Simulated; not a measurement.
A plane-wave DFT run (scalar-relativistic PAW potentials unless the input names others): input and command.

```yaml
crystal:
  lattice:
    - [-4.3797259407, 0.0, 0.0]
    - [0.0, 4.3797259407, 0.0]
    - [0.0, 0.0, -4.3797259407]
  atoms:
    - { symbol: SIx, position: [0.2344444368, 0.2344444368, 0.2344444368] }
    - { symbol: Si, position: [0.7655555632, 0.7655555632, 0.2344444368] }
    - { symbol: Si, position: [0.7655555632, 0.2344444368, 0.7655555632] }
    - { symbol: Si, position: [0.2344444368, 0.7655555632, 0.7655555632] }
    - { symbol: C, position: [0.5, 0.5, 0.0] }
    - { symbol: C, position: [0.0, 0.0, 0.0] }
    - { symbol: C, position: [1.0, 0.5, 0.5] }
    - { symbol: C, position: [0.5, 0.0, 0.5] }
    - { symbol: Li, position: [0.5, 0.5, 0.5] }
  host:
    lattice:
      - [0.0, 2.1898629703, 2.1898629703]
      - [2.1898629703, 0.0, 2.1898629703]
      - [2.1898629703, 2.1898629703, 0.0]
    atoms:
      - { symbol: Si, position: [0.25, 0.25, 0.25] }
      - { symbol: C, position: [0.0, 0.0, 0.0] }
total_charge: 1
basis:
  ecutwfc: 420
  xc_grid: 2
kpoints:
  mp_grid: { grid: [3, 3, 3], shift: [0.0, 0.0, 0.0] }
hamiltonian:
  xc: pbe
scf:
  occupations: { method: gaussian, width: 0.01 }
  max_iter: 80
output:
  forces: true
  eigenvalues: true
relax:
  adjacent_minimum: "off"
  f_tol: 0.025
  max_steps: 45
```

```bash
dft run input.yaml --threads 4 --pin off --max-ram 8192MiB --backend cpu --events-out ev --progress --plain --runs-dir out
```

Q: What will the program do with this input?

A: The program refuses it, because of an unknown element (crystal.atoms[0].symbol: "Si" → "SIx"). With the sound run's settings it is accepted.

Abridged log:
```
Error: YAML parse error: error: line 7 column 17: `SIx` is not an element symbol (H … Og, case-exact)
 --> <input>:7:17
  |
5 |     - [0.0, 0.0, -4.3797259407]
6 |   atoms:
7 |     - { symbol: SIx, position: [0.2344444368, 0.2344444368, 0.2344444368] }
  |                 ^ `SIx` is not an element symbol (H … Og, case-exact)
8 |     - { symbol: Si, position: [0.7655555632, 0.7655555632, 0.2344444368] }
9 |     - { symbol: Si, position: [0.7655555632, 0.2344444368, 0.7655555632] }
  |
```